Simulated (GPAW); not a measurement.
# TiTeSe (P3m1) in GPAW: band structure with r2SCAN

Aim: the band structure of TiTeSe with r2SCAN.

Everything below comes from runs of GPAW 26.7.0. Logs are shortened: lines on timing, memory, paths and dates and some standing lists are left out, and cuts for length are marked. The log counts tension as positive stress, the text compression.

## Step 1: The structure

The structure is trigonal, space group P3m1 (No. 156). The conventional cell has a = 3.685 Å, b = 3.685 Å, c = 6.635 Å, α = 90.00°, β = 90.00°, γ = 120.00°. Around Te (site symmetry 3m) lie 3 Ti at 2.79 Å. Around Se (site symmetry 3m) lie 3 Ti at 2.54 Å. Around Ti (site symmetry 3m) lie 3 Se at 2.54 Å and 3 Te at 2.79 Å.

The cell comes from a database or a generator and needn't be the stable form of this composition.

## Step 2: Band structure, r2SCAN

File run.py:

```python
from ase import Atoms
from ase.dft.bandgap import bandgap
from ase.io import write
from ase.units import GPa
from gpaw import GPAW, PW

atoms = Atoms(['Te', 'Se', 'Ti'],
              cell=[[3.6851279116, 0.0, 0.0],
                    [-1.8425639558, 3.1914143876, 0.0],
                    [0.0, 0.0, 6.6347506049]],
              scaled_positions=[[0.6666666667, 0.3333333333, 0.25166794],
                                [0.3333333333, 0.6666666667, 0.76961768],
                                [0.0, 0.0, 0.97871539]],
              pbc=True)

calc = GPAW(mode=PW(600),
            xc='MGGA_X_R2SCAN+MGGA_C_R2SCAN',
            kpts={'size': (7, 7, 4), 'gamma': True},
            occupations={'name': 'fermi-dirac', 'width': 0.05},
            nbands=24,
            convergence={'density': 1e-05, 'energy': 1e-05},
            maxiter=150,
            txt='gpaw.txt')
atoms.calc = calc
energy = atoms.get_potential_energy()
forces = atoms.get_forces()
stress = atoms.get_stress()
calc.write('gs.gpw')
write('result.traj', atoms)
print(f'Energy: {energy:.6f} eV')
print('Forces (eV/A):')
print(forces.round(4))
print('Stress (GPa):', (stress / GPa).round(3))
print('Fermi level:', round(calc.get_fermi_level(), 4), 'eV')
print(f'Gap: {bandgap(calc)[0]:.4f} eV, direct: {bandgap(calc, direct=True)[0]:.4f} eV')

path = atoms.cell.bandpath('GMKGALHA,LM,KH', npoints=60, eps=1e-4)
bs_calc = calc.fixed_density(kpts=path, symmetry='off', nbands=39,
                             convergence={'bands': 'CBM+6.0', 'eigenstates': 1e-6}, txt='bands.txt')
bs = bs_calc.band_structure()
bs.write('bs.json')
print(f'Gap on the path: {bandgap(bs_calc)[0]:.4f} eV')
```

Potentials or basis: GPAW PAW data sets (gpaw-data 1.2.1), pw.

The run is started by

```bash
$ OMP_NUM_THREADS=1 python run.py
```

gpaw.txt:

```text
__  _  _
 | _ |_)|_||  |
 |__||  | ||/\| - 26.7.0

Input parameters:
  mode=PW(ecut=600.0),
  convergence={'density': 1e-05, 'energy': 1e-05},
  kpts=MonkhorstPack(size=(7, 7, 4), gamma=True),
  maxiter=150,
  nbands=24,
  occupations=Occupations(name='fermi-dirac', width=0.05),
  xc=XC(name='MGGA_X_R2SCAN+MGGA_C_R2SCAN')

Diagonalizing LCAO Hamiltonian
Converting LCAO to pw mode

       Ti
        Se

            Te

Atoms  # Å, Bohr magnetons
|   | symbol |         x |        y |        z |    initial magnetic moments |
|---|--------|-----------|----------|----------|-----------------------------|
| 0 |     Te |  1.842564 | 1.063805 | 1.669754 | ( 0.0000,  0.0000,  0.0000) |
| 1 |     Se | -0.000000 | 2.127610 | 5.106221 | ( 0.0000,  0.0000,  0.0000) |
| 2 |     Ti |  0.000000 | 0.000000 | 6.493533 | ( 0.0000,  0.0000,  0.0000) |

Unit cell  # Å
| periodic |         x |        y |        z |  lengths |     angles |
|----------|-----------|----------|----------|----------|------------|
|      yes |  3.685128 | 0.000000 | 0.000000 | 3.685128 |  90.000000 |
|      yes | -1.842564 | 3.191414 | 0.000000 | 3.685128 |  90.000000 |
|      yes |  0.000000 | 0.000000 | 6.634751 | 6.634751 | 120.000000 |

Number of symmetries: 6
Symmetry operations  # r_c * U_cc + t_c -> r_c
|   | kind |            matrix            |
|---|------|------------------------------|
| 0 |  σ   |  1, 1, 0,  0,-1, 0,  0, 0, 1 |
| 1 |  E   |  1, 0, 0,  0, 1, 0,  0, 0, 1 |
| 2 |  C3  |  0, 1, 0, -1,-1, 0,  0, 0, 1 |
| 3 |  σ   |  0,-1, 0, -1, 0, 0,  0, 0, 1 |
| 4 |  σ   | -1, 0, 0,  1, 1, 0,  0, 0, 1 |
| 5 |  C3  | -1,-1, 0,  1, 0, 0,  0, 0, 1 |

BZ-sampling:
  Number of BZ points: 196
  Number of IBZ points: 28

  Monkhorst-Pack size: [7, 7, 4]
  Monkhorst-Pack shift: [0.0, 0.0, 0.125]

K-points  # in reciprocal-cell coordinates
|     |                                coordinates |     weight |
|-----|--------------------------------------------|------------|
|   0 | (  0.00000000,   0.00000000,   0.00000000) | 0.00510204 |
|   1 | (  0.00000000,   0.00000000,   0.25000000) | 0.01020408 |
|   2 | (  0.00000000,   0.00000000,   0.50000000) | 0.00510204 |
|   3 | (  0.14285714,   0.00000000,  -0.25000000) | 0.03061224 |
|   4 | (  0.14285714,   0.00000000,   0.00000000) | 0.03061224 |
|   5 | (  0.14285714,   0.00000000,   0.25000000) | 0.03061224 |
|   6 | (  0.14285714,   0.00000000,   0.50000000) | 0.03061224 |
|   7 | (  0.28571429,  -0.14285714,   0.00000000) | 0.03061224 |
|   8 | (  0.28571429,  -0.14285714,   0.25000000) | 0.06122449 |
|   9 | (  0.28571429,  -0.14285714,   0.50000000) | 0.03061224 |
| ... |                                            |            |
|  27 | (  0.42857143,   0.42857143,   0.50000000) | 0.03061224 |

Plane wave coefficients: 2625
Cutoff: 600.0 eV

Spin-components: 1 (collinear spins)
Bands:           24
Projectors:      16
Spin-degeneracy: 2
Datatype:        complex128

Parallelization:
  kpt:    1
  domain: 1
  band:   1

Density:
  Valence electrons: 24.0
  Components: 1
  Grid points: [21 21 40]
  Charge: 0.0  # |e|

Potential:
  Grid points: [21 21 40]

species:
  Te:
    name:    Tellurium
    Z:       52.0
    valence: 6
    core:    46
    charge:  0.0  # [|e|]
    compensation charges:
      type: gauss
      rc: 0.36  # [Å]
      lmax: 2
    cutoffs:
      filter: 2.09  # [Å]
      core: 3.17  # [Å]
    projectors
    | kind |    occ | energy [eV] | rcut [Å] |
    |------|--------|-------------|----------|
    |   5s |  2.000 |     -15.089 |    1.180 |
    |   5p |  4.000 |      -5.955 |    1.196 |
    |    s |        |      12.123 |    1.180 |
    |    p |        |      21.256 |    1.196 |
    |    d |        |       0.000 |    1.238 |

    Using partial waves for Te as LCAO basis

  Se:
    name:    Selenium
    Z:       34.0
    valence: 6
    core:    28
    charge:  0.0  # [|e|]
    compensation charges:
      type: gauss
      rc: 0.27  # [Å]
      lmax: 2
    cutoffs:
      filter: 1.77  # [Å]
      core: 2.67  # [Å]
    projectors
    | kind |    occ | energy [eV] | rcut [Å] |
    |------|--------|-------------|----------|
    |   4s |  2.000 |     -17.277 |    0.847 |
    |   4p |  4.000 |      -6.512 |    1.005 |
    |    s |        |       9.935 |    0.847 |
    |    p |        |      20.699 |    1.005 |
    |    d |        |       0.000 |    0.847 |

    Using partial waves for Se as LCAO basis

  Ti:
    name:    Titanium
    Z:       22.0
    valence: 12
    core:    10
    charge:  0.0  # [|e|]
    compensation charges:
      type: gauss
      rc: 0.38  # [Å]
      lmax: 2
    cutoffs:
      filter: 2.23  # [Å]
      core: 1.02  # [Å]
    projectors
    | kind |    occ | energy [eV] | rcut [Å] |
    |------|--------|-------------|----------|
    |   3s |  2.000 |     -62.623 |    1.270 |
    |   4s |  2.000 |      -4.466 |    1.270 |
    |   3p |  6.000 |     -38.862 |    1.058 |
    |   4p |  0.000 |      -1.466 |    1.058 |
    |   3d |  2.000 |      -4.258 |    1.058 |
    |    d |        |      22.953 |    1.058 |

    Using partial waves for Ti as LCAO basis

Reference energy: -274118.229846  # eV

eigensolver:
  PPCG
  Converge bands: occupied
  niter=2

density mixing:
  MSR1-Mixer
  Pratt-step length: 0.05
  Maximum mixing coefficient: 0.75
  Old densities: 10
  SVD Regularization: 0.005
  Good broyden scale: 1.0
  Trust region scale: 1.0
  Backstep threshold: 4.0
  History deletion threshold: 6.0
  Fourier metric: weight=20.0, sigma=0.015

occupation numbers:
  Fermi-Dirac:
    width: 0.0500  # eV

poisson solver:
  ecut: 4800.0  # eV

xc functional:
  name: MGGA_X_R2SCAN+MGGA_C_R2SCAN with 2 nearest neighbor stencil

convergence criteria:
- Maximum integral of absolute [dens]ity change: 1e-05 electrons / valence electron
- Maximum [total energy] change in last 3 cyles: 1e-05 eV / valence electron
- Maximum integral of absolute [eigenst]ate change: 4e-08 eV^2 / valence electron
maximum number of iterations: 150

SCF iterations
|iter     | |      energy | eigst |  dens |
|---------|-|-------------|-------|-------|
|iter:   1| |  -51.559493 | -0.01 |       |
|iter:   2| |  -45.783452 | -1.48 | -1.16 |
|iter:   3| |-1525626.269243 | +6.19 | -1.14 |
|iter:   4| |  -92.787959 | +1.62 | +1.77 |
|iter:   5| |  -43.925495 | +1.03 | -0.14 |
|iter:   6| |  -45.792520 | -0.68 | -1.45 |
|iter:   7| |  -45.570002 | -2.13 | -1.24 |
|iter:   8| |  -45.587759 | -2.90 | -1.80 |
|iter:   9| |  -45.585181 | -3.35 | -2.01 |
|iter:  10| |  -45.584725 | -4.40 | -2.55 |
|iter:  11| |  -45.584804 | -5.25 | -2.92 |
|iter:  12| |  -45.584813c| -5.94 | -3.44 |
|iter:  13| |  -45.584813c| -7.22 | -4.03 |
|iter:  14| |  -45.584813c| -8.16c| -4.27 |
|iter:  15| |  -45.584813c| -8.30c| -5.29c|

Converged in 15 steps
Energy contributions relative to reference atoms: (reference = -274118.229846)

Energy contributions:
  Kinetic:          16.488900
  Coulomb:         -17.260575
  Zero:             -0.290042
  External:          0.000000
  Xc:              -44.519352
  Entropy:          -0.007489
  Spinorbit:         0.000000
  ----------------------------
  Free energy:     -45.588557
  Extrapolated:    -45.584813

dipole moment: (-4.779052, -10.818753, 17.603155)  # |e|*Ang

Fermi level: 5.778
Eigenvalues  # (at kpt = [0.000, 0.000, 0.000])
| band index |      eig [eV] | occ [0-2] |
|------------|---------------|-----------|
|          0 |       -54.497 |     2.000 |
|        ... |               |           |
|          2 |       -29.684 |     2.000 |
|          3 |       -29.650 |     2.000 |
|          4 |        -8.400 |     2.000 |
|          5 |        -6.311 |     2.000 |
|          6 |         0.471 |     2.000 |
|          7 |         3.056 |     2.000 |
[... 8 lines left out ...]
|         16 |         9.072 |     0.000 |
|         17 |        10.871 |     0.000 |
|        ... |               |           |
|         23 |        17.178 |     0.000 |

No gap
No difference between direct/indirect transitions

Forces  # eV/Ang
|       x |        y |        z |
|---------|----------|----------|
| 0.00000 |  0.00000 |  0.00805 |  # Te   0
| 0.00000 | -0.00000 | -0.02435 |  # Se   1
| 0.00000 |  0.00000 |  0.01399 |  # Ti   2

Stress tensor  # eV/Ang^3
|         x |         y |        z |
|-----------|-----------|----------|
|  0.002255 | -0.000000 | 0.000000 |
| -0.000000 |  0.002255 | 0.000000 |
|  0.000000 |  0.000000 | 0.000228 |

# Writing to gs.gpw (mode='')
```

It took 4.3 min on 1 thread of Arm Neoverse V2, shared host; peak memory 0.52 GiB.

Results:

```
Free energy             : -45.5886 eV
Pressure                : -0.3 GPa
Largest force           : 0.024 eV/Å
Band gap along the path : none (metal or under the smearing width)
```

Forces in eV/Å, atoms in the order of the input:
```
Te   0.000  0.000  0.008
Se   0.000  0.000 -0.024
Ti   0.000  0.000  0.014
```

Levels at the corners of the path, in eV from the Fermi level:
```csv
point,band 8,band 9,band 10,band 11,band 12,band 13,band 14,band 15,band 16,band 17
Γ,-2.72,-2.72,-0.70,0.30,0.30,0.71,0.71,0.86,3.29,3.29
M,-4.24,-3.06,-2.79,-2.50,-1.21,0.09,1.14,1.49,2.74,3.21
K,-4.34,-3.98,-2.90,-2.85,-2.43,0.99,1.20,1.42,2.00,2.57
Γ,-2.72,-2.72,-0.70,0.30,0.30,0.71,0.71,0.86,3.29,3.29
A,-2.70,-2.70,-2.63,0.29,0.29,0.61,0.61,1.17,3.48,3.48
L,-4.69,-2.87,-2.85,-1.74,-1.06,-0.06,1.14,1.46,2.89,3.30
H,-4.30,-4.24,-3.30,-2.34,-2.24,0.96,1.05,1.12,2.43,3.28
A,-2.70,-2.70,-2.63,0.29,0.29,0.61,0.61,1.17,3.48,3.48
L,-4.69,-2.87,-2.85,-1.74,-1.06,-0.06,1.14,1.46,2.89,3.30
M,-4.24,-3.06,-2.79,-2.50,-1.21,0.09,1.14,1.49,2.74,3.21
K,-4.34,-3.98,-2.90,-2.85,-2.43,0.99,1.20,1.42,2.00,2.57
H,-4.30,-4.24,-3.30,-2.34,-2.24,0.96,1.05,1.12,2.43,3.28
```

Caveat: the PAW data sets were made with another functional, which shifts forces and pressure a little; spin-orbit coupling is left out, which moves the levels of the heavy elements.
